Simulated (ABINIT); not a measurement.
**YN: single point with AM05**

The system is YN.

```xyz
2
Lattice="0.0000 2.6480 2.6480 2.6480 0.0000 2.6480 2.6480 2.6480 0.0000" Properties=species:S:1:pos:R:3 pbc="T T T"
Y     0.0000    0.0000    0.0000
N     1.3240    1.3240    1.3240
```

The cell comes from a database or a generator and needn't be the stable form of this composition.

```yaml
Program: ABINIT 10.8.3 (patched build)
Task: single point
Functional: AM05
Potentials_or_basis: JTH PAW PBE v2.0
Cutoff: 844 eV
k_mesh: 9 × 9 × 9
Occupations: fermi-dirac, width 0.05 eV
Spin: no spin polarisation
Fine-grid_cutoff: 1442.2 eV
```

```yaml
Pressure: -4.2 GPa
Band_gap_on_the_k_mesh: 2.09 eV, indirect (least direct gap 2.29 eV)
Valence_electrons_inside_the_program's_atomic_spheres: Y 8.13; N 2.47
```

Levels at points of the mesh, in eV from the valence-band top:
```
           k point  band 6  band 7  band 8  band 9  band 10  band 11
(0.00, 0.00, 0.00)   -1.45   -1.45   -1.45    2.09     5.46     5.46
```

Run time: 31 s on 1 thread of Arm Neoverse V2 (shared host), peak memory 0.14 GiB.

Caveat: the PAW data sets were made with another functional, which shifts forces and pressure a little; an odd mesh through Γ misses points on the zone boundary, where band edges often lie.
